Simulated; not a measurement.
Wanted: the native input for a run.

| Quantity | Value |
| --- | --- |
| Task | single point |
| Functional | PBE |
| Potentials or basis | built-in PAW |
| Cutoff | 420 eV (not typed: the program's choice for these potentials) |
| k mesh | 6 × 6 × 4 |
| Occupations | fermi-dirac, width 0.05 eV |
| Spin | no spin polarisation |

BaBrF:

```
Ba Br F
1.0
     4.50800    0.00000    0.00000
     0.00000    4.50800    0.00000
     0.00000    0.00000    7.44100
Ba Br F
2 2 2
Direct
  0.00000 0.50000 0.80890
  0.50000 0.00000 0.19110
  0.00000 0.50000 0.35030
  0.50000 0.00000 0.64970
  0.50000 0.50000 0.00000
  0.00000 0.00000 0.00000
```

One way to write it, as run:

input.yaml

```yaml
crystal:
  lattice:
    - [4.508, 0.0, 0.0]
    - [0.0, 4.508, 0.0]
    - [0.0, 0.0, 7.441]
  atoms:
    - { symbol: Ba, position: [0.0, 0.5, 0.8089] }
    - { symbol: Ba, position: [0.5, 0.0, 0.1911] }
    - { symbol: Br, position: [0.0, 0.5, 0.3503] }
    - { symbol: Br, position: [0.5, 0.0, 0.6497] }
    - { symbol: F, position: [0.5, 0.5, 0.0] }
    - { symbol: F, position: [0.0, 0.0, 0.0] }
hamiltonian:
  xc: pbe
  pseudopotentials: { kind: paw }
kpoints:
  mp_grid: { grid: [6, 6, 4] }
scf:
  occupations: { method: fermi_dirac, width: 0.05 }
output:
  forces: true
  stress: true
  eigenvalues: true
```

Potentials or basis: built-in PAW.

The run is started by

```sh
$ dft run input.yaml --threads 2 --pin off --max-ram 5120MiB --backend cpu --events-out ev --progress --plain --runs-dir out
```

Results of the run:

The pressure is 1.5 GPa, the largest force is 0.072 eV/Å and the band gap on the k mesh is 4.86 eV, direct.

Caveat: spin-orbit coupling is left out, which moves the levels of the heavy elements.

It took 4.8 s on 2 threads of Intel(R) Xeon(R) Processor @ 2.70GHz (shared host), peak memory 0.48 GiB.
